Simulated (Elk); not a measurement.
Core levels of Al

```
Al
1.0
    -1.59122    1.59122    1.59122
     1.59122   -1.59122    1.59122
     1.59122    1.59122   -1.59122
Al
1
Cartesian
  0.0000 0.0000 0.0000
```

Structure from Materials Project entry mp-998860 (possibly hypothetical), not relaxed further.

The calculation used DFT, PBE, all-electron APW+lo, Dirac cores, scalar-relativistic bands in Elk 11.2.3 with local patches.

Settings: a Γ-centred 13×13×13 k mesh, Fermi–Dirac smearing of 0.0816 eV, R·Kmax = 8 on the mean sphere radius, lmax = 10, no spin polarisation; local orbitals for empty d or f shells were added to the species files; no run of a second program bears this one out, and levels, gaps and moments can depend on Elk's basis and start.

Levels are Kohn–Sham eigenvalues in eV below the Fermi level. Cores are solved by the Dirac equation on point nuclei, without Breit or QED terms; the bands are scalar-relativistic. These are initial-state values: measured binding energies are usually larger (except deep s levels of the heaviest atoms), while splittings and shifts carry over better.

Al (sphere radius 2.20 bohr, 11.23 e inside): 1s 1506.23, 2s 103.44

Shifts from these values (positive: deeper below the Fermi level) under changes of the run:

```tsv
change	Al 1s (eV)	Al 2s (eV)
volume scaled by 0.96	-0.08	-0.05
volume scaled by 0.99	-0.02	-0.01
volume scaled by 1.02	+0.04	+0.02
volume scaled by 1.06	+0.10	+0.07
volume scaled by 0.94	?	-0.07
volume scaled by 0.98	-0.04	-0.02
volume scaled by 1.01	+0.02	+0.01
volume scaled by 1.04	+0.07	+0.05
```

(1) Fill in "Al 1s (eV)" for the row "volume scaled by 0.94".

Results:

(1) -0.12.

Run times: 9 timed runs behind this took 15 to 23 s of wall time each (median 15 s), on one thread of Arm Neoverse N1. Launch command: `OMP_NUM_THREADS=1 elk`. The hosts were shared, so the times are rough.
